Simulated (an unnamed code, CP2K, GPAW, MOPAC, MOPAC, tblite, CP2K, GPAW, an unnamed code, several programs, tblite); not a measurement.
# AlAs: cheap methods against density-functional theory

Aim: run AlAs through methods of unlike cost and see what each gets.

Program: MOPAC, tblite, CP2K, GPAW, the unnamed code (versions at each run). Level of theory: no spin polarisation, static lattice; gaps from single points on the cell relaxed beforehand with r²SCAN. These are calculated values, not measurements.

**1. The structure to begin with**

Symmetry: P6_3mc, No. 186, hexagonal system. Conventional cell: a = 4.006 Å, b = 4.006 Å, c = 6.586 Å, α = 90.00°, β = 90.00°, γ = 120.00°. Around Al (site symmetry 3m) lie 4 As at 2.46 to 2.47 Å. As (site symmetry 3m) is surrounded by 4 Al at 2.46 to 2.47 Å.

Coordinates:

```xyz
4
Lattice="4.0063 0.0000 0.0000 -2.0032 3.4696 0.0000 0.0000 0.0000 6.5864" Properties=species:S:1:pos:R:3 pbc="T T T"
Al    0.0000    2.3130    0.0054
Al    2.0032    1.1565    3.2986
As    0.0000    2.3130    2.4711
As    2.0032    1.1565    5.7643
```

The structure type (database structure) is imposed and need not be the compound's stable one.

**2. PM6 (semi-empirical, MOPAC 23.2.5)**

The gap of PM6 and PM7 is a difference of Hartree-Fock-like orbital energies, with no screening; it often comes out too large, and it hangs on the parameters.

The input, run.mop:

```
PM6 1SCF GRADIENTS AUX(PRECISION=6) THREADS=1
crystal as a cluster of 3x3x2 conventional cells

Al 0.000000 1 2.313040 1 0.005400 1
Al 2.003151 1 1.156520 1 3.298615 1
As 0.000000 1 2.313040 1 2.471097 1
As 2.003151 1 1.156520 1 5.764312 1
Al 0.000000 1 2.313040 1 6.591830 1
Al 2.003151 1 1.156520 1 9.885045 1
As 0.000000 1 2.313040 1 9.057527 1
As 2.003151 1 1.156520 1 12.350742 1
Al -2.003151 1 5.782600 1 0.005400 1
Al 0.000000 1 4.626080 1 3.298615 1
As -2.003151 1 5.782600 1 2.471097 1
As 0.000000 1 4.626080 1 5.764312 1
Al -2.003151 1 5.782600 1 6.591830 1
Al 0.000000 1 4.626080 1 9.885045 1
As -2.003151 1 5.782600 1 9.057527 1
As 0.000000 1 4.626080 1 12.350742 1
Al -4.006303 1 9.252160 1 0.005400 1
Al -2.003151 1 8.095640 1 3.298615 1
As -4.006303 1 9.252160 1 2.471097 1
As -2.003151 1 8.095640 1 5.764312 1
Al -4.006303 1 9.252160 1 6.591830 1
Al -2.003151 1 8.095640 1 9.885045 1
As -4.006303 1 9.252160 1 9.057527 1
As -2.003151 1 8.095640 1 12.350742 1
Al 4.006303 1 2.313040 1 0.005400 1
Al 6.009454 1 1.156520 1 3.298615 1
As 4.006303 1 2.313040 1 2.471097 1
As 6.009454 1 1.156520 1 5.764312 1
Al 4.006303 1 2.313040 1 6.591830 1
Al 6.009454 1 1.156520 1 9.885045 1
As 4.006303 1 2.313040 1 9.057527 1
As 6.009454 1 1.156520 1 12.350742 1
Al 2.003151 1 5.782600 1 0.005400 1
Al 4.006303 1 4.626080 1 3.298615 1
As 2.003151 1 5.782600 1 2.471097 1
As 4.006303 1 4.626080 1 5.764312 1
Al 2.003151 1 5.782600 1 6.591830 1
Al 4.006303 1 4.626080 1 9.885045 1
As 2.003151 1 5.782600 1 9.057527 1
As 4.006303 1 4.626080 1 12.350742 1
Al 0.000000 1 9.252160 1 0.005400 1
Al 2.003151 1 8.095640 1 3.298615 1
As 0.000000 1 9.252160 1 2.471097 1
As 2.003151 1 8.095640 1 5.764312 1
Al 0.000000 1 9.252160 1 6.591830 1
Al 2.003151 1 8.095640 1 9.885045 1
As 0.000000 1 9.252160 1 9.057527 1
As 2.003151 1 8.095640 1 12.350742 1
Al 8.012606 1 2.313040 1 0.005400 1
Al 10.015757 1 1.156520 1 3.298615 1
As 8.012606 1 2.313040 1 2.471097 1
As 10.015757 1 1.156520 1 5.764312 1
Al 8.012606 1 2.313040 1 6.591830 1
Al 10.015757 1 1.156520 1 9.885045 1
As 8.012606 1 2.313040 1 9.057527 1
As 10.015757 1 1.156520 1 12.350742 1
Al 6.009454 1 5.782600 1 0.005400 1
Al 8.012606 1 4.626080 1 3.298615 1
As 6.009454 1 5.782600 1 2.471097 1
As 8.012606 1 4.626080 1 5.764312 1
Al 6.009454 1 5.782600 1 6.591830 1
Al 8.012606 1 4.626080 1 9.885045 1
As 6.009454 1 5.782600 1 9.057527 1
As 8.012606 1 4.626080 1 12.350742 1
Al 4.006303 1 9.252160 1 0.005400 1
Al 6.009454 1 8.095640 1 3.298615 1
As 4.006303 1 9.252160 1 2.471097 1
As 6.009454 1 8.095640 1 5.764312 1
Al 4.006303 1 9.252160 1 6.591830 1
Al 6.009454 1 8.095640 1 9.885045 1
As 4.006303 1 9.252160 1 9.057527 1
As 6.009454 1 8.095640 1 12.350742 1
Tv 12.018909 1 -0.000000 1 0.000000 1
Tv -6.009454 1 10.408680 1 0.000000 1
Tv 0.000000 1 0.000000 1 13.172860 1
```

On the command line:

```console
$ mopac run.mop
```

Output, cut to the lines that bear on the results:

```text
[...]
           Empirical Formula: Al36 As36  =    72 atoms
[...]
     SCF FIELD WAS ACHIEVED
[...]
                                                       MOPAC v23.2.5 Linux
          FINAL HEAT OF FORMATION =       8527.93610 KCAL/MOL =   35680.88463 KJ/MOL
          H.o.F. per unit cell    =        236.88711 KCAL, for 36 unit cells, unit cell = Al1 As1
          GRADIENT NORM           =        577.36027          =       68.04256 PER ATOM
          IONIZATION POTENTIAL    =          6.540882 EV
          HOMO LUMO ENERGIES (EV) =         -6.541 -3.287
          NO. OF FILLED LEVELS    =        144
          MOLECULAR WEIGHT        =       3668.5130         POINT GROUP:  Cs
          VOLUME OF UNIT CELL     =       1647.938 CUBIC ANGSTROMS
          DENSITY                 =          3.697 GRAMS/CC
                              A   =         12.019 ANGSTROMS
                              B   =         12.019 ANGSTROMS
                              C   =         13.173 ANGSTROMS
[...]
                             CARTESIAN COORDINATES
   1   Al        0.000000000     2.313040000     0.005400000
   2   Al        2.003151000     1.156520000     3.298615000
   3   As        0.000000000     2.313040000     2.471097000
   4   As        2.003151000     1.156520000     5.764312000
   5   Al        0.000000000     2.313040000     6.591830000
   6   Al        2.003151000     1.156520000     9.885045000
   7   As        0.000000000     2.313040000     9.057527000
   8   As        2.003151000     1.156520000    12.350742000
   9   Al       -2.003151000     5.782600000     0.005400000
  10   Al        0.000000000     4.626080000     3.298615000
  11   As       -2.003151000     5.782600000     2.471097000
  12   As        0.000000000     4.626080000     5.764312000
  13   Al       -2.003151000     5.782600000     6.591830000
[...]
              NET ATOMIC CHARGES AND DIPOLE CONTRIBUTIONS
  ATOM NO.   TYPE          CHARGE      No. of ELECS.   s-Pop       p-Pop       d-Pop
    1         Al           0.059052        2.9409     0.97619     1.92848     0.03627
    2         Al           0.059030        2.9410     0.97608     1.92862     0.03627
    3         As          -0.058945        5.0589     1.68089     3.36550     0.01255
    4         As          -0.059073        5.0591     1.68082     3.36570     0.01255
    5         Al           0.059003        2.9410     0.97620     1.92853     0.03627
    6         Al           0.059076        2.9409     0.97608     1.92857     0.03627
    7         As          -0.058988        5.0590     1.68084     3.36559     0.01255
    8         As          -0.059047        5.0590     1.68086     3.36564     0.01255
    9         Al           0.059058        2.9409     0.97615     1.92852     0.03627
   10         Al           0.059226        2.9408     0.97633     1.92817     0.03627
   11         As          -0.058984        5.0590     1.68088     3.36556     0.01255
   12         As          -0.058797        5.0588     1.68088     3.36537     0.01256
[...]
 * JOB ENDED NORMALLY *
[...]
```

Gap 3.25 eV. The 72 atoms of the cluster fold only a few k-points onto the zone centre, so gap and energy may not be converged in the cluster's size. The state is unphysical (a heat of formation of +118 kcal/mol an atom), so these numbers say nothing of the crystal.

**3. PM7 (semi-empirical, MOPAC 23.2.5)**

The input, run.mop:

```
PM7 1SCF GRADIENTS AUX(PRECISION=6) THREADS=1
crystal as a cluster of 3x3x2 conventional cells

Al 0.000000 1 2.313040 1 0.005400 1
Al 2.003151 1 1.156520 1 3.298615 1
As 0.000000 1 2.313040 1 2.471097 1
As 2.003151 1 1.156520 1 5.764312 1
Al 0.000000 1 2.313040 1 6.591830 1
Al 2.003151 1 1.156520 1 9.885045 1
As 0.000000 1 2.313040 1 9.057527 1
As 2.003151 1 1.156520 1 12.350742 1
Al -2.003151 1 5.782600 1 0.005400 1
Al 0.000000 1 4.626080 1 3.298615 1
As -2.003151 1 5.782600 1 2.471097 1
As 0.000000 1 4.626080 1 5.764312 1
Al -2.003151 1 5.782600 1 6.591830 1
Al 0.000000 1 4.626080 1 9.885045 1
As -2.003151 1 5.782600 1 9.057527 1
As 0.000000 1 4.626080 1 12.350742 1
Al -4.006303 1 9.252160 1 0.005400 1
Al -2.003151 1 8.095640 1 3.298615 1
As -4.006303 1 9.252160 1 2.471097 1
As -2.003151 1 8.095640 1 5.764312 1
Al -4.006303 1 9.252160 1 6.591830 1
Al -2.003151 1 8.095640 1 9.885045 1
As -4.006303 1 9.252160 1 9.057527 1
As -2.003151 1 8.095640 1 12.350742 1
Al 4.006303 1 2.313040 1 0.005400 1
Al 6.009454 1 1.156520 1 3.298615 1
As 4.006303 1 2.313040 1 2.471097 1
As 6.009454 1 1.156520 1 5.764312 1
Al 4.006303 1 2.313040 1 6.591830 1
Al 6.009454 1 1.156520 1 9.885045 1
As 4.006303 1 2.313040 1 9.057527 1
As 6.009454 1 1.156520 1 12.350742 1
Al 2.003151 1 5.782600 1 0.005400 1
Al 4.006303 1 4.626080 1 3.298615 1
As 2.003151 1 5.782600 1 2.471097 1
As 4.006303 1 4.626080 1 5.764312 1
Al 2.003151 1 5.782600 1 6.591830 1
Al 4.006303 1 4.626080 1 9.885045 1
As 2.003151 1 5.782600 1 9.057527 1
As 4.006303 1 4.626080 1 12.350742 1
Al 0.000000 1 9.252160 1 0.005400 1
Al 2.003151 1 8.095640 1 3.298615 1
As 0.000000 1 9.252160 1 2.471097 1
As 2.003151 1 8.095640 1 5.764312 1
Al 0.000000 1 9.252160 1 6.591830 1
Al 2.003151 1 8.095640 1 9.885045 1
As 0.000000 1 9.252160 1 9.057527 1
As 2.003151 1 8.095640 1 12.350742 1
Al 8.012606 1 2.313040 1 0.005400 1
Al 10.015757 1 1.156520 1 3.298615 1
As 8.012606 1 2.313040 1 2.471097 1
As 10.015757 1 1.156520 1 5.764312 1
Al 8.012606 1 2.313040 1 6.591830 1
Al 10.015757 1 1.156520 1 9.885045 1
As 8.012606 1 2.313040 1 9.057527 1
As 10.015757 1 1.156520 1 12.350742 1
Al 6.009454 1 5.782600 1 0.005400 1
Al 8.012606 1 4.626080 1 3.298615 1
As 6.009454 1 5.782600 1 2.471097 1
As 8.012606 1 4.626080 1 5.764312 1
Al 6.009454 1 5.782600 1 6.591830 1
Al 8.012606 1 4.626080 1 9.885045 1
As 6.009454 1 5.782600 1 9.057527 1
As 8.012606 1 4.626080 1 12.350742 1
Al 4.006303 1 9.252160 1 0.005400 1
Al 6.009454 1 8.095640 1 3.298615 1
As 4.006303 1 9.252160 1 2.471097 1
As 6.009454 1 8.095640 1 5.764312 1
Al 4.006303 1 9.252160 1 6.591830 1
Al 6.009454 1 8.095640 1 9.885045 1
As 4.006303 1 9.252160 1 9.057527 1
As 6.009454 1 8.095640 1 12.350742 1
Tv 12.018909 1 -0.000000 1 0.000000 1
Tv -6.009454 1 10.408680 1 0.000000 1
Tv 0.000000 1 0.000000 1 13.172860 1
```

On the command line:

```console
$ mopac run.mop
```

Output, cut to the lines that bear on the results:

```text
[...]
           Empirical Formula: Al36 As36  =    72 atoms
[...]
     SCF FIELD WAS ACHIEVED
[...]
                                                       MOPAC v23.2.5 Linux
          FINAL HEAT OF FORMATION =       -991.37728 KCAL/MOL =   -4147.92252 KJ/MOL
          H.o.F. per unit cell    =        -27.53826 KCAL, for 36 unit cells, unit cell = Al1 As1
          GRADIENT NORM           =        130.45860          =       15.37469 PER ATOM
          IONIZATION POTENTIAL    =          8.794490 EV
          HOMO LUMO ENERGIES (EV) =         -8.794 -2.190
          NO. OF FILLED LEVELS    =        144
          MOLECULAR WEIGHT        =       3668.5130         POINT GROUP:  Cs
          VOLUME OF UNIT CELL     =       1647.938 CUBIC ANGSTROMS
          DENSITY                 =          3.697 GRAMS/CC
                              A   =         12.019 ANGSTROMS
                              B   =         12.019 ANGSTROMS
                              C   =         13.173 ANGSTROMS
[...]
              NET ATOMIC CHARGES AND DIPOLE CONTRIBUTIONS
  ATOM NO.   TYPE          CHARGE      No. of ELECS.   s-Pop       p-Pop       d-Pop
    1         Al           0.041560        2.9584     0.19195     2.07463     0.69187
    2         Al           0.041749        2.9583     0.19200     2.07434     0.69191
    3         As          -0.041546        5.0415     1.25811     3.72909     0.05435
    4         As          -0.041753        5.0418     1.25817     3.72923     0.05435
    5         Al           0.041555        2.9584     0.19196     2.07463     0.69186
    6         Al           0.041757        2.9582     0.19199     2.07434     0.69191
    7         As          -0.041566        5.0416     1.25811     3.72911     0.05435
    8         As          -0.041756        5.0418     1.25817     3.72923     0.05435
    9         Al           0.041658        2.9583     0.19197     2.07449     0.69189
   10         Al           0.041508        2.9585     0.19190     2.07474     0.69185
   11         As          -0.041645        5.0416     1.25814     3.72916     0.05435
   12         As          -0.041383        5.0414     1.25807     3.72897     0.05434
[...]
 * JOB ENDED NORMALLY *
[...]
```

Gap 6.60 eV. The 72 atoms of the cluster fold only a few k-points onto the zone centre, so gap and energy may not be converged in the cluster's size.

Further single points at scaled volumes (the reference cell, shape and fractional coordinates held; logs not shown):

```tsv
volume (Å³/atom)	energy (meV/atom, from the lowest)
20.14	117.7
21.51	8.4
22.89	0.0
24.26	61.9
25.63	171.0
```

A third-order Birch-Murnaghan fit gives V₀ = 22.32 Å³ an atom and B₀ = 153 GPa, with shape and fractional coordinates held.

**4. GFN1-xTB (tight binding, tblite 0.8.0)**

The input, run.py:

```python
import json
from ase import Atoms
from ase.build import make_supercell
from ase.units import Bohr, GPa, Hartree
from tblite.interface import Calculator

atoms = Atoms(['Al', 'Al', 'As', 'As'],
              cell=[[4.006303, -0.0, 0.0], [-2.003151, 3.46956, -0.0], [0.0, -0.0, 6.58643]],
              scaled_positions=[[0.333333, 0.666667, 0.00082], [0.666667, 0.333333, 0.50082], [0.333333, 0.666667, 0.37518], [0.666667, 0.333333, 0.87518]],
              pbc=True)
cluster = make_supercell(atoms, [[3, 0, 0], [0, 3, 0], [0, 0, 2]])
calc = Calculator('GFN1-xTB', cluster.numbers, cluster.positions / Bohr, lattice=cluster.cell[:] / Bohr, periodic=cluster.pbc)
calc.set('temperature', 0.02 / Hartree)
calc.set('max-iter', 150)
res = calc.singlepoint()
levels = res.get('orbital-energies') * Hartree
nv = round(res.get('orbital-occupations').sum() / 2)
cells = len(cluster) // len(atoms)
out = {'energy_per_cell': res.get('energy') * Hartree / cells, 'homo': levels[nv - 1], 'lumo': levels[nv],
       'stress': (-res.get('virial') * Hartree / cluster.get_volume() / GPa).tolist(), 'charges': res.get('charges')[:len(atoms)].tolist(), 'electrons': 2 * nv / cells}
json.dump(out, open('results.json', 'w'))
for key, value in out.items():
    print(key, value)
```

On the command line:

```console
$ python run.py
```

Output:

```text
------------------------------------------------------------
  cycle        total energy    energy error   density error
------------------------------------------------------------
      1     -133.8783782229  -1.3374300E+02   4.2165772E-01
      2     -132.2429206091   1.6354576E+00   3.4303370E-01
      3     -125.6107828626   6.6321377E+00   3.4547311E-01
      4     -134.2979055285  -8.6871227E+00   7.4226638E-03
      5     -134.3007134823  -2.8079538E-03   2.7022909E-03
      6     -134.3006572216   5.6260694E-05   1.2816244E-03
      7     -134.3009878599  -3.3063831E-04   1.6033180E-04
      8     -134.3009877568   1.0309816E-07   1.1368502E-04
      9     -134.3009893780  -1.6212006E-06   9.9725428E-06
     10     -134.3009893901  -1.2105772E-08   2.5735674E-06
------------------------------------------------------------

energy_per_cell -203.02867031933098
homo -8.096400804316687
lumo -7.5517821292937395
stress [[-1.4174668387465097, 6.207441008587658e-05, 3.747413657106869e-10], [6.207441008548536e-05, -1.417383181576319, -2.19540152963095e-10], [3.7474127546659483e-10, -2.1954023840362445e-10, -4.2682025595875634]]
charges [-0.04661505827406115, -0.04661962529522662, 0.04662100274498937, 0.04661489330910312]
electrons 16.0
```

Gap 0.54 eV; pressure -2.4 GPa. The 72 atoms of the cluster fold only a few k-points onto the zone centre, so gap and energy may not be converged in the cluster's size.

Further single points at scaled volumes (the reference cell, shape and fractional coordinates held; logs not shown):

```tsv
volume (Å³/atom)	energy (meV/atom, from the lowest)
20.14	36.6
21.51	0.0
22.89	5.0
24.26	32.8
25.63	69.8
```

A third-order Birch-Murnaghan fit gives V₀ = 21.94 Å³ an atom and B₀ = 63 GPa, with shape and fractional coordinates held.

**5. PBE/DZVP (small basis, CP2K 2026.2)**

A small atomic basis brings errors of its own in gap and pressure, and the grid adds noise to the pressure.

The input, run.inp:

```
&GLOBAL
 PROJECT run
 RUN_TYPE ENERGY_FORCE
 PRINT_LEVEL LOW
&END GLOBAL
&FORCE_EVAL
 METHOD QS
 STRESS_TENSOR ANALYTICAL
 &DFT
  BASIS_SET_FILE_NAME BASIS_MOLOPT
  POTENTIAL_FILE_NAME GTH_POTENTIALS
  &QS
   EXTRAPOLATION USE_GUESS
  &END QS
  &MGRID
   CUTOFF 350
   REL_CUTOFF 50
  &END MGRID
  &XC
   &XC_FUNCTIONAL PBE
   &END XC_FUNCTIONAL
  &END XC
  &KPOINTS
   SCHEME MONKHORST-PACK 5 5 5
   SYMMETRY F
   FULL_GRID F
  &END KPOINTS
  &SCF
   ADDED_MOS 10
   EPS_SCF 1e-6
   MAX_SCF 80
   &DIAGONALIZATION
   &END DIAGONALIZATION
   &MIXING
    METHOD BROYDEN_MIXING
    ALPHA 0.3
   &END MIXING
   &SMEAR
    METHOD FERMI_DIRAC
    ELECTRONIC_TEMPERATURE [K] 232
   &END SMEAR
   &PRINT
    &ITERATION_INFO
    &END ITERATION_INFO
   &END PRINT
  &END SCF
  &PRINT
   &BAND_STRUCTURE
    FILE_NAME bands.bs
    ADDED_MOS 6
    &KPOINT_SET
     UNITS B_VECTOR
     SPECIAL_POINT 0.00000000 0.00000000 0.00000000
     NPOINTS 0
    &END KPOINT_SET
    &KPOINT_SET
     UNITS B_VECTOR
     SPECIAL_POINT 0.50000000 0.00000000 0.00000000
     NPOINTS 0
    &END KPOINT_SET
    &KPOINT_SET
     UNITS B_VECTOR
     SPECIAL_POINT 0.33333333 0.33333333 0.00000000
     NPOINTS 0
    &END KPOINT_SET
    &KPOINT_SET
     UNITS B_VECTOR
     SPECIAL_POINT 0.00000000 0.00000000 0.50000000
     NPOINTS 0
    &END KPOINT_SET
    &KPOINT_SET
     UNITS B_VECTOR
     SPECIAL_POINT 0.50000000 0.00000000 0.50000000
     NPOINTS 0
    &END KPOINT_SET
    &KPOINT_SET
     UNITS B_VECTOR
     SPECIAL_POINT 0.33333333 0.33333333 0.50000000
     NPOINTS 0
    &END KPOINT_SET
    &KPOINT_SET
     UNITS B_VECTOR
     SPECIAL_POINT 0.00000000 -0.50000000 0.37239600
     NPOINTS 0
    &END KPOINT_SET
    &KPOINT_SET
     UNITS B_VECTOR
     SPECIAL_POINT 0.25000000 0.00000000 0.00000000
     NPOINTS 0
    &END KPOINT_SET
    &KPOINT_SET
     UNITS B_VECTOR
     SPECIAL_POINT 0.00000000 0.25000000 0.00000000
     NPOINTS 0
    &END KPOINT_SET
    &KPOINT_SET
     UNITS B_VECTOR
     SPECIAL_POINT 0.00000000 0.00000000 0.25000000
     NPOINTS 0
    &END KPOINT_SET
    &KPOINT_SET
     UNITS B_VECTOR
     SPECIAL_POINT 0.25000000 0.25000000 0.00000000
     NPOINTS 0
    &END KPOINT_SET
    &KPOINT_SET
     UNITS B_VECTOR
     SPECIAL_POINT 0.25000000 0.00000000 0.25000000
     NPOINTS 0
    &END KPOINT_SET
    &KPOINT_SET
     UNITS B_VECTOR
     SPECIAL_POINT 0.00000000 0.25000000 0.25000000
     NPOINTS 0
    &END KPOINT_SET
    &KPOINT_SET
     UNITS B_VECTOR
     SPECIAL_POINT 0.25000000 0.25000000 0.25000000
     NPOINTS 0
    &END KPOINT_SET
   &END BAND_STRUCTURE
  &END PRINT
 &END DFT
 &SUBSYS
  &CELL
   A 4.00630288 0.00000000 0.00000000
   B -2.00315144 3.46956007 0.00000000
   C 0.00000000 0.00000000 6.58642995
  &END CELL
  &COORD
   SCALED
   Al 0.33333333 0.66666667 0.00081993
   Al 0.66666667 0.33333333 0.50081993
   As 0.33333333 0.66666667 0.37518007
   As 0.66666667 0.33333333 0.87518007
  &END COORD
  &KIND Al
   BASIS_SET DZVP-MOLOPT-SR-GTH
   POTENTIAL GTH-PBE
  &END KIND
  &KIND As
   BASIS_SET DZVP-MOLOPT-SR-GTH
   POTENTIAL GTH-PBE
  &END KIND
 &END SUBSYS
 &PRINT
  &STRESS_TENSOR
  &END STRESS_TENSOR
  &FORCES
  &END FORCES
 &END PRINT
&END FORCE_EVAL
```

On the command line:

```console
$ cp2k.psmp -i run.inp
```

Output, cut to the lines that bear on the results:

```text
[...]
 CP2K| version string:                                       CP2K version 2026.2
[...]
                             - Atoms:                                          4
[...]
                             - Spherical basis functions:                     52
[...]
 Number of electrons:                                                         16
[...]
     1 NoMix/Diag. 0.30E+00     1.15378435       -17.0052318278 -1.70E+01
[...]
    11 Broy./Diag. 0.30E+00     0.00000028       -16.8357325099 -3.39E-06
  *** SCF run converged in    11 steps ***
[...]
  Overlap energy of the core charge distribution:               0.00000000036490
  Self energy of the core charge distribution:                -38.40829087998187
  Core Hamiltonian energy:                                      8.52736548006318
  Hartree energy:                                              17.85452290543615
  Exchange-correlation energy:                                 -4.80933001577550
  Electronic entropic energy:                                  -0.00000000000000
  Fermi energy:                                                 0.17766378508602
  Total energy:                                               -16.83573250989314
  Total energy (extrapolated to T->0):                        -16.83573250989314
[...]
 ENERGY| Total FORCE_EVAL ( QS ) energy [hartree]            -16.835731615157876
 FORCES| Atomic forces [hartree/bohr]
 FORCES|   Atom     x               y               z               |f|
 FORCES|      1  7.06015528E-09  3.27038494E-09 -1.80842177E-04   1.80842178E-04
 FORCES|      2 -7.06015927E-09 -1.84032201E-09 -1.80810459E-04   1.80810459E-04
 FORCES|      3  7.02164547E-09 -2.17848814E-09  1.80938925E-04   1.80938925E-04
 FORCES|      4 -7.04819371E-09  7.63194466E-10  1.80698537E-04   1.80698537E-04
 FORCES| Sum    -2.65522347E-11  1.47692541E-11 -1.51743178E-08
 FORCES| Total atomic force                                       1.51743482E-08
[...]
```

Run time: 6.5 s. Hardware: 2 threads of Arm Neoverse V2, shared host; peak memory 0.26 GiB.

Gap 1.77 eV; pressure 2.5 GPa.

Further single points at scaled volumes (the reference cell, shape and fractional coordinates held; logs not shown):

```tsv
volume (Å³/atom)	energy (meV/atom, from the lowest)
20.14	144.7
21.51	47.2
22.89	3.7
24.26	0.0
25.63	25.7
```

A third-order Birch-Murnaghan fit gives V₀ = 23.71 Å³ an atom and B₀ = 66 GPa, with shape and fractional coordinates held.

(Part 1 of 2 ends here.)
